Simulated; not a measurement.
# Defect calculation, host GaAs

Level of theory: DFT PBEsol, scalar-relativistic, plane waves, PAW. Run with 420 eV cutoff, 3×3×3 k-mesh, Gaussian smearing of 0.02 eV, collinear spin in charge -1 alone.

Host crystal, relaxed:

```xyz
2
Lattice="0.0000 2.8290 2.8290 2.8290 0.0000 2.8290 2.8290 2.8290 0.0000" Properties=species:S:1:pos:R:3 pbc="T T T"
Ga    0.0000    0.0000    0.0000
As    4.2435    4.2435    4.2435
```

Supercell of 32 atoms, rows in host cell vectors: 1 1 -3; -3 1 1; 1 1 1. Atoms relax at the host's cell from a start displaced at random by 0.06 Å near the defect, so other minima may exist. The cell is small, so energies carry finite-size errors of tenths of an eV. The host's Kohn–Sham gap is 0.43 eV. Atoms are taken from and returned to the elements' standard states. Charged cells are corrected for image charges with the computed static dielectric tensor (mean 16.2) and aligned with the host's potential at far atoms (alignment terms reach 0.12 eV; the program doubts the alignment in some charges, where it is up to 0.12 eV). No band-filling term is added, and the Fermi level counts from the host's valence band top.

Starting moments were lost in some runs.

The defect is a foreign atom on a Ga site at (0.000, 0.000, 0.000) of the host cell.

```json
{"charge": "0", "E_f at the valence band top (eV)": "2.09", "over the neutral state (eV)": "0.00", "moment (μB)": "0.00", "largest move (Å)": "0.08", "atoms near the site": "4 As at 2.50 Å"}
{"charge": "-1", "E_f at the valence band top (eV)": "2.08", "over the neutral state (eV)": "-0.02", "moment (μB)": "0.00", "largest move (Å)": "0.05", "atoms near the site": "3 As at 2.48 Å, 1 As at 2.49 Å"}
```

Among the charges computed the stable one is -1 at the valence band top and stays so across the gap. In charge 0, -1 the cell has partly filled bands: a level of the defect may be part filled, the carrier may sit in the host's bands, or levels may cross between the k points, so transitions that involve it are doubtful. Without the alignment that the program doubts, the level (0/-1) would lie at 0.10 eV, inside the gap, so these runs don't decide whether the defect changes charge there.

Question: Which element is it? Judge by the nearest distance in charge 0 and covalent radii.
A. Hf
B. F
C. H
D. Cs
E. Ag

Answer: E. The nearest neighbour is As at 2.50 Å, and the summed covalent radii with As are 2.64 Å for Ag, 3.63 Å for Cs, 1.76 Å for F, 1.50 Å for H, 2.94 Å for Hf, so Ag fits best. Bonds can miss such sums by a tenth of an ångström or more.

Cost: 3 runs of about 110 core-minutes in all, on Intel Xeon Processor @ 2.70GHz (shared hosts).